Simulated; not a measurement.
The system is YN.

```
Y N
1.0
     0.00000    2.64799    2.64799
     2.64799    0.00000    2.64799
     2.64799    2.64799    0.00000
Y N
1 1
Direct
  0.00000 0.00000 0.00000
  0.25000 0.25000 0.25000
```

The cell comes from a database or a generator and needn't be the stable form of this composition.

| Quantity | Value |
| --- | --- |
| Program | unnamed code |
| Task | single point |
| Functional | PBE |
| Potentials or basis | all-electron LAPW, scalar-relativistic |
| Cutoff | 274 eV (chosen from the basis error) |
| Basis error allowed | 0.001 eV/atom |
| k mesh | 9 × 9 × 9 |
| Occupations | fermi-dirac, width 0.05 eV |
| Spin | no spin polarisation |

On this cell: pressure -1.1 GPa; largest force zero by symmetry; band gap on the k mesh 2.10 eV, indirect (least direct gap 2.32 eV).

The same run follows on a disturbed copy (atoms moved at random, drawn with an rms of 0.05 Å):

```xyz
2
Lattice="0.0000 2.6480 2.6480 2.6480 0.0000 2.6480 2.6480 2.6480 0.0000" Properties=species:S:1:pos:R:3 pbc="T T T"
Y    -0.0097   -0.0061    0.0304
N     1.3345    1.3129    1.3445
```

Problem. What does the disturbed cell give?

Solution. The energy moves by +1.0 meV/atom; pressure -1.0 GPa; largest force 0.176 eV/Å; band gap on the k mesh 2.10 eV, indirect (least direct gap 2.31 eV).

Forces in eV/Å, atoms in the order of the input:
```
Y    0.156 -0.034 -0.075
N   -0.156  0.034  0.075
```

Stress tensor (GPa, compression positive):
```
-1.05  0.24  0.11
 0.24 -1.03 -0.50
 0.11 -0.50 -1.04
```

Caveats: an odd mesh through Γ misses points on the zone boundary, where band edges often lie.

Timing: of two timed runs behind this (PBE single point; inputs of 2 atoms), the shorter took 16 s of wall time and the longer 2.5 min, on one thread of Arm Neoverse V1. Launch command: `dft run input.yaml --threads 1 --pin off --max-ram 3072MiB --backend cpu --events-out ev --progress --plain --runs-dir out`. The hosts were shared, so the times are rough. The program was a development build.
